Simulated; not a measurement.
CaGe2Pd2:

```
Pd Ge Ca
1.0
    -2.15458    2.15458    5.05605
     2.15458   -2.15458    5.05605
     2.15458    2.15458   -5.05605
Pd Ge Ca
2 2 1
Direct
  0.25000 0.75000 0.50000
  0.75000 0.25000 0.50000
  0.62379 0.62379 0.00000
  0.37621 0.37621 0.00000
  0.00000 0.00000 0.00000
```

The cell is a database's computed one.

Base run:

```yaml
Program: an electronic-structure code
Functional: LDA
Potentials_or_basis: built-in PAW
Cutoff: 420 eV
Density_cutoff: 1680 eV
k_mesh: 9 × 9 × 9
Occupations: fermi-dirac, width 0.05 eV
Spin: no spin polarisation
```

Its results: band gap on the k mesh none (metal or under the smearing width); pressure -5.4 GPa; largest force 0.294 eV/Å.

Task: The run is repeated on the same cell with these changes: functional from LDA to PBEsol. What comes out?

Result: Band gap on the k mesh none (metal or under the smearing width); pressure -2.1 GPa; largest force 0.142 eV/Å.

PBEsol binds less tightly than LDA, so the same cell stands under more pressure.

Caveats: the PAW data sets come from PBE, with cores solved anew for the run's functional, which leaves a small shift of forces and pressure.

Not every run made on this cell is shown here.

Wall time of the runs with 5 atoms in the input: LDA band structure, 17 s on 2 threads of Intel Xeon Platinum 8259CL (Skylake/Cascade Lake); PBEsol band structure, 42 s on one thread of Intel Xeon at 2.3 GHz. The times give a sense of scale, and aren't a controlled comparison. The hosts were shared, so the times are rough. The program was a development build.
